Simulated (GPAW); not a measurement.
# ZrH2 (Fm-3m) in GPAW: convergence with k mesh

Aim: find how far k mesh must go before the results for ZrH2 settle, at PBE. This setting moves, with any that are tied to it; all else stays.

Program: GPAW 26.7.0. These are calculated values, not measurements. Logs are shortened: lines on timing, memory, paths and dates and some standing lists are left out, and cuts for length are marked. The log counts tension as positive stress, the text compression.

**1. Starting point**

The structure is cubic, space group Fm-3m (No. 225). Conventional cell: a = 4.818 Å, b = 4.818 Å, c = 4.818 Å, α = 90.00°, β = 90.00°, γ = 90.00°. Zr (site symmetry m-3m) has 8 H at 2.09 Å as nearest neighbours. H (site symmetry -43m) is surrounded by 4 Zr at 2.09 Å.

The cell is a database's computed one.

**2. With k mesh 2 × 2 × 2**

run.py reads:

```python
from ase import Atoms
from ase.dft.bandgap import bandgap
from ase.io import write
from ase.units import GPa
from gpaw import GPAW, PW

atoms = Atoms(['Zr', 'H', 'H'],
              cell=[[0.0, 2.409225, 2.409225],
                    [2.409225, 0.0, 2.409225],
                    [2.409225, 2.409225, 0.0]],
              scaled_positions=[[0.0, 0.0, 0.0],
                                [0.25, 0.25, 0.25],
                                [0.75, 0.75, 0.75]],
              pbc=True)

calc = GPAW(mode=PW(600),
            xc='PBE',
            kpts={'size': (2, 2, 2), 'gamma': True},
            occupations={'name': 'fermi-dirac', 'width': 0.05},
            nbands=18,
            convergence={'density': 1e-05, 'energy': 1e-05},
            maxiter=100,
            txt='gpaw.txt')
atoms.calc = calc
energy = atoms.get_potential_energy()
forces = atoms.get_forces()
stress = atoms.get_stress()
calc.write('gs.gpw')
write('result.traj', atoms)
print(f'Energy: {energy:.6f} eV')
print('Forces (eV/A):')
print(forces.round(4))
print('Stress (GPa):', (stress / GPa).round(3))
print('Fermi level:', round(calc.get_fermi_level(), 4), 'eV')
print(f'Gap: {bandgap(calc)[0]:.4f} eV, direct: {bandgap(calc, direct=True)[0]:.4f} eV')
```

Potentials or basis: GPAW PAW data sets (gpaw-data 1.2.1), pw.

Started as:

```bash
> OMP_NUM_THREADS=1 python run.py
```

It took 3.1 s on 1 thread of Intel Xeon Platinum 8375C at 2.90GHz (Ice Lake), shared host; peak memory 0.14 GiB.

What came out:

```
Free energy            : -15.1870 eV
Pressure               : 8.7 GPa
Band gap on the k mesh : none (metal or under the smearing width)
```

**3. With k mesh 3 × 3 × 3**

Edit run.py of step 2 so:

```diff
@@ -17,3 +17,3 @@
             xc='PBE',
-            kpts={'size': (2, 2, 2), 'gamma': True},
+            kpts={'size': (3, 3, 3), 'gamma': True},
             occupations={'name': 'fermi-dirac', 'width': 0.05},
```

Potentials or basis: GPAW PAW data sets (gpaw-data 1.2.1), pw.

Started as:

```bash
> OMP_NUM_THREADS=1 python run.py
```

Run time: 3.2 s. Hardware: 1 thread of Intel Xeon Platinum 8375C at 2.90GHz (Ice Lake), shared host; peak memory 0.14 GiB.

What came out:

```yaml
Free_energy: -15.8430 eV
Pressure: -0.1 GPa
Band_gap_on_the_k_mesh: none (metal or under the smearing width)
```

**4. With k mesh 4 × 4 × 4**

Edit run.py of step 3 so:

```diff
@@ -17,3 +17,3 @@
             xc='PBE',
-            kpts={'size': (3, 3, 3), 'gamma': True},
+            kpts={'size': (4, 4, 4), 'gamma': True},
             occupations={'name': 'fermi-dirac', 'width': 0.05},
```

Started as:

```bash
> OMP_NUM_THREADS=1 python run.py
```

It took 3.8 s on 1 thread of Intel Xeon Platinum 8375C at 2.90GHz (Ice Lake), shared host; peak memory 0.14 GiB.

What came out:

| Property | Result |
| --- | --- |
| Free energy | -15.9071 eV |
| Pressure | -1.6 GPa |
| Band gap on the k mesh | none (metal or under the smearing width) |

**5. With k mesh 5 × 5 × 5**

Edit run.py of step 4 so:

```diff
@@ -17,3 +17,3 @@
             xc='PBE',
-            kpts={'size': (4, 4, 4), 'gamma': True},
+            kpts={'size': (5, 5, 5), 'gamma': True},
             occupations={'name': 'fermi-dirac', 'width': 0.05},
```

Started as:

```bash
> OMP_NUM_THREADS=1 python run.py
```

Wall time 4.2 s (1 thread of Intel Xeon Platinum 8375C at 2.90GHz (Ice Lake), shared host); peak memory 0.14 GiB.

It converged, with:

```
Free energy            : -15.9221 eV
Pressure               : -1.7 GPa
Band gap on the k mesh : none (metal or under the smearing width)
```

**6. With k mesh 6 × 6 × 6**

Edit run.py of step 5 so:

```diff
@@ -17,3 +17,3 @@
             xc='PBE',
-            kpts={'size': (5, 5, 5), 'gamma': True},
+            kpts={'size': (6, 6, 6), 'gamma': True},
             occupations={'name': 'fermi-dirac', 'width': 0.05},
```

Potentials or basis: GPAW PAW data sets (gpaw-data 1.2.1), pw.

Started as:

```bash
> OMP_NUM_THREADS=1 python run.py
```

Run time: 4.9 s. Hardware: 1 thread of Intel Xeon Platinum 8375C at 2.90GHz (Ice Lake), shared host; peak memory 0.14 GiB.

It converged, with:

* Free energy: -15.9138 eV
* Pressure: -1.7 GPa
* Band gap on the k mesh: none (metal or under the smearing width)

**7. With k mesh 7 × 7 × 7**

Edit run.py of step 6 so:

```diff
@@ -17,3 +17,3 @@
             xc='PBE',
-            kpts={'size': (6, 6, 6), 'gamma': True},
+            kpts={'size': (7, 7, 7), 'gamma': True},
             occupations={'name': 'fermi-dirac', 'width': 0.05},
```

Started as:

```bash
> OMP_NUM_THREADS=1 python run.py
```

Run time: 5.6 s. Hardware: 1 thread of Intel Xeon Platinum 8375C at 2.90GHz (Ice Lake), shared host; peak memory 0.14 GiB.

The run converged. Its results:

```
Free energy            : -15.9049 eV
Pressure               : -1.6 GPa
Band gap on the k mesh : none (metal or under the smearing width)
```

**8. With k mesh 9 × 9 × 9**

Edit run.py of step 7 so:

```diff
@@ -17,3 +17,3 @@
             xc='PBE',
-            kpts={'size': (7, 7, 7), 'gamma': True},
+            kpts={'size': (9, 9, 9), 'gamma': True},
             occupations={'name': 'fermi-dirac', 'width': 0.05},
```

Started as:

```bash
> OMP_NUM_THREADS=1 python run.py
```

It took 7.7 s on 1 thread of Intel Xeon Platinum 8375C at 2.90GHz (Ice Lake), shared host; peak memory 0.15 GiB.

The run converged. Its results:

```
Free energy            : -15.9057 eV
Pressure               : -1.6 GPa
Band gap on the k mesh : none (metal or under the smearing width)
```

**9. With k mesh 10 × 10 × 10**

Edit run.py of step 8 so:

```diff
@@ -17,3 +17,3 @@
             xc='PBE',
-            kpts={'size': (9, 9, 9), 'gamma': True},
+            kpts={'size': (10, 10, 10), 'gamma': True},
             occupations={'name': 'fermi-dirac', 'width': 0.05},
```

Potentials or basis: GPAW PAW data sets (gpaw-data 1.2.1), pw.

Started as:

```bash
> OMP_NUM_THREADS=1 python run.py
```

Wall time 9.5 s (1 thread of Intel Xeon Platinum 8375C at 2.90GHz (Ice Lake), shared host); peak memory 0.15 GiB.

Results (log left out):

* Free energy: -15.9052 eV
* Pressure: -1.6 GPa
* Band gap on the k mesh: none (metal or under the smearing width)

**10. With k mesh 13 × 13 × 13**

Edit run.py of step 9 so:

```diff
@@ -17,3 +17,3 @@
             xc='PBE',
-            kpts={'size': (10, 10, 10), 'gamma': True},
+            kpts={'size': (13, 13, 13), 'gamma': True},
             occupations={'name': 'fermi-dirac', 'width': 0.05},
```

Potentials or basis: GPAW PAW data sets (gpaw-data 1.2.1), pw.

Started as:

```bash
> OMP_NUM_THREADS=1 python run.py
```

gpaw.txt:

```text
__  _  _
 | _ |_)|_||  |
 |__||  | ||/\| - 26.7.0

Input parameters:
  mode=PW(ecut=600.0),
  convergence={'density': 1e-05, 'energy': 1e-05},
  kpts=MonkhorstPack(size=(13, 13, 13), gamma=True),
  maxiter=100,
  nbands=18,
  occupations=Occupations(name='fermi-dirac', width=0.05),
  xc=XC(name='PBE')

Diagonalizing LCAO Hamiltonian
Converting LCAO to pw mode

                   H

           H

       Zr

Atoms  # Å, Bohr magnetons
|   | symbol |        x |        y |        z |    initial magnetic moments |
|---|--------|----------|----------|----------|-----------------------------|
| 0 |     Zr | 0.000000 | 0.000000 | 0.000000 | ( 0.0000,  0.0000,  0.0000) |
| 1 |      H | 1.204613 | 1.204613 | 1.204613 | ( 0.0000,  0.0000,  0.0000) |
| 2 |      H | 3.613838 | 3.613838 | 3.613838 | ( 0.0000,  0.0000,  0.0000) |

Unit cell  # Å
| periodic |        x |        y |        z |  lengths |    angles |
|----------|----------|----------|----------|----------|-----------|
|      yes | 0.000000 | 2.409225 | 2.409225 | 3.407159 | 60.000000 |
|      yes | 2.409225 | 0.000000 | 2.409225 | 3.407159 | 60.000000 |
|      yes | 2.409225 | 2.409225 | 0.000000 | 3.407159 | 60.000000 |

Number of symmetries: 48
[... 51 lines left out ...]

BZ-sampling:
  Number of BZ points: 2197
  Number of IBZ points: 84

  Monkhorst-Pack size: [13, 13, 13]
  Monkhorst-Pack shift: [0, 0, 0]

K-points  # in reciprocal-cell coordinates
|     |                                coordinates |     weight |
|-----|--------------------------------------------|------------|
|   0 | (  0.00000000,   0.00000000,   0.00000000) | 0.00045517 |
|   1 | (  0.07692308,   0.07692308,   0.00000000) | 0.00273100 |
|   2 | (  0.07692308,   0.07692308,   0.07692308) | 0.00364133 |
|   3 | (  0.15384615,   0.07692308,   0.07692308) | 0.00546199 |
|   4 | (  0.15384615,   0.15384615,   0.00000000) | 0.00273100 |
|   5 | (  0.15384615,   0.15384615,   0.07692308) | 0.01092399 |
|   6 | (  0.15384615,   0.15384615,   0.15384615) | 0.00364133 |
|   7 | (  0.23076923,   0.15384615,   0.07692308) | 0.01092399 |
|   8 | (  0.23076923,   0.15384615,   0.15384615) | 0.01092399 |
|   9 | (  0.23076923,   0.23076923,   0.00000000) | 0.00273100 |
| ... |                                            |            |
|  83 | (  0.46153846,   0.46153846,   0.46153846) | 0.00364133 |

Plane wave coefficients: 950
Cutoff: 600.0 eV

Spin-components: 1 (collinear spins)
Bands:           18
[... 68 lines left out ...]
eigensolver:
  PPCG
  Converge bands: occupied
  niter=2

density mixing:
  MSR1-Mixer
  Pratt-step length: 0.05
  Maximum mixing coefficient: 0.75
  Old densities: 10
  SVD Regularization: 0.005
  Good broyden scale: 1.0
  Trust region scale: 1.0
  Backstep threshold: 4.0
  History deletion threshold: 6.0
  Fourier metric: weight=20.0, sigma=0.015

occupation numbers:
  Fermi-Dirac:
    width: 0.0500  # eV

poisson solver:
  ecut: 4800.0  # eV

xc functional:
  name: PBE with 2 nearest neighbor stencil

convergence criteria:
- Maximum integral of absolute [dens]ity change: 1e-05 electrons / valence electron
- Maximum [total energy] change in last 3 cyles: 1e-05 eV / valence electron
- Maximum integral of absolute [eigenst]ate change: 4e-08 eV^2 / valence electron
maximum number of iterations: 100

SCF iterations
|iter     | |      energy | eigst |  dens |
|---------|-|-------------|-------|-------|
|iter:   1| |  -16.628018 | +0.01 |       |
|iter:   2| |  -16.507185 | -2.16 | -1.05 |
|iter:   3| |  -15.902560 | -1.35 | -1.08 |
|iter:   4| |  -15.899072 | -3.32 | -1.79 |
|iter:   5| |  -15.899596 | -4.14 | -2.28 |
|iter:   6| |  -15.899652 | -5.57 | -3.06 |
|iter:   7| |  -15.899656c| -6.33 | -3.58 |
|iter:   8| |  -15.899656c| -8.09c| -5.01c|

Converged in 8 steps
Energy contributions relative to reference atoms: (reference = -97918.551560)

Energy contributions:
  Kinetic:           9.672196
  Coulomb:         -11.798834
  Zero:              0.333745
  External:          0.000000
  Xc:              -14.100585
  Entropy:          -0.012355
  Spinorbit:         0.000000
  ----------------------------
  Free energy:     -15.905834
  Extrapolated:    -15.899656

dipole moment: (-17.559808, -17.559808, -17.559808)  # |e|*Ang

Fermi level: 8.815
Eigenvalues  # (at kpt = [0.000, 0.000, 0.000])
| band index |      eig [eV] | occ [0-2] |
|------------|---------------|-----------|
|          0 |       -40.506 |     2.000 |
|          1 |       -18.275 |     2.000 |
|          2 |       -18.275 |     2.000 |
|          3 |       -18.275 |     2.000 |
|          4 |        -0.829 |     2.000 |
|          5 |         7.356 |     2.000 |
[... 10 lines left out ...]
|         16 |        29.424 |     0.000 |
|         17 |        29.424 |     0.000 |

No gap
No difference between direct/indirect transitions

Forces  # eV/Ang
|       x |        y |        z |
|---------|----------|----------|
| 0.00000 |  0.00000 |  0.00000 |  # Zr   0
| 0.00000 |  0.00000 | -0.00000 |  # H    1
| 0.00000 | -0.00000 |  0.00000 |  # H    2

Stress tensor  # eV/Ang^3
|         x |        y |         z |
|-----------|----------|-----------|
|  0.010177 | 0.000000 | -0.000000 |
|  0.000000 | 0.010177 |  0.000000 |
| -0.000000 | 0.000000 |  0.010177 |

# Writing to gs.gpw (mode='')
```

stdout:

```text
Energy: -15.899656 eV
Forces (eV/A):
[[ 0.  0.  0.]
 [ 0.  0. -0.]
 [ 0. -0.  0.]]
Stress (GPa): [ 1.631  1.631  1.631  0.    -0.     0.   ]
Fermi level: 8.8152 eV
Gap: 0.0000 eV, direct: 0.0000 eV
```

Wall time 15 s (1 thread of Intel Xeon Platinum 8375C at 2.90GHz (Ice Lake), shared host); peak memory 0.17 GiB.

What came out:

```yaml
Free_energy: -15.9058 eV
Pressure: -1.6 GPa
Band_gap_on_the_k_mesh: none (metal or under the smearing width)
```

**11. The series at a glance**

```tsv
k mesh	energy less the tightest run, at zero smearing (meV/atom)	pressure (GPa)	SCF cycles	CPU time (s)	peak memory (GiB)
2 × 2 × 2	251.67	8.73	9	3.1	0.14
3 × 3 × 3	25.46	-0.10	8	3.2	0.14
4 × 4 × 4	-0.60	-1.65	8	3.8	0.14
5 × 5 × 5	-5.58	-1.67	8	4.2	0.14
6 × 6 × 6	-2.76	-1.69	8	4.9	0.14
7 × 7 × 7	0.20	-1.63	8	5.6	0.14
9 × 9 × 9	-0.05	-1.62	8	7.7	0.15
10 × 10 × 10	0.45	-1.61	8	9.5	0.15
13 × 13 × 13	0.00	-1.63	8	15	0.17
```

Against the tightest run, the energy stays within 1 meV/atom from 7 × 7 × 7 on; the pressure stays within 0.1 GPa from 4 × 4 × 4 on. Meshes of other sizes hit other points, so gaps and Fermi surfaces needn't settle smoothly. The tightest run that finished is the yardstick and may itself not be fully converged.
